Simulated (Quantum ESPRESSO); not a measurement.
Crystal: Fe.

```
Fe
1.0
     0.00000    1.94174    1.96511
     1.49844    0.00000    1.96511
     1.49844    1.94174    0.00000
Fe
1
Cartesian
  0.0000 0.0000 0.0000
```

Base run:

* Program: Quantum ESPRESSO 7.5
* Functional: PBEsol
* Potentials or basis: GBRV 1.5 PBEsol
* Cutoff: 762 eV
* Density cutoff: 6095 eV
* k mesh: 13 × 13 × 13
* Occupations: fermi-dirac, width 0.05 eV
* Spin: collinear spin, ferromagnetic start
* Starting moments: [3.0] μB
* Hubbard terms: Fe d U = 1 eV

Its results: band gap on the k mesh none (metal or under the smearing width); pressure 1.8 GPa; net moment 2.62 μB per cell; site moments Fe +2.67 μB.

Question: After a change of settings the same cell gave: band gap on the k mesh none (metal or under the smearing width); pressure 28.2 GPa; net moment 2.99 μB per cell; site moments Fe +3.12 μB. Which change was it?
A. hubbard terms from Fe d U = 1 eV to Fe d U = 6 eV
B. hubbard terms from Fe d U = 1 eV to Fe d U = 4 eV
C. hubbard terms from Fe d U = 1 eV to none

Answer: A.

Caveats: the U is typed as a test and isn't derived for this compound; the pressure on the cell as given is tens of GPa (some runs).

Not every run made on this cell is shown here.

Wall-clock times: PBEsol+U single point (7 runs), 77 s to 3.9 min each; PBEsol single point, 1.7 min. They ran on 2 MPI ranks of Intel Xeon Platinum 8259CL (Skylake/Cascade Lake). This isn't a like-for-like benchmark. The hosts were shared with other jobs, which can slow a run.
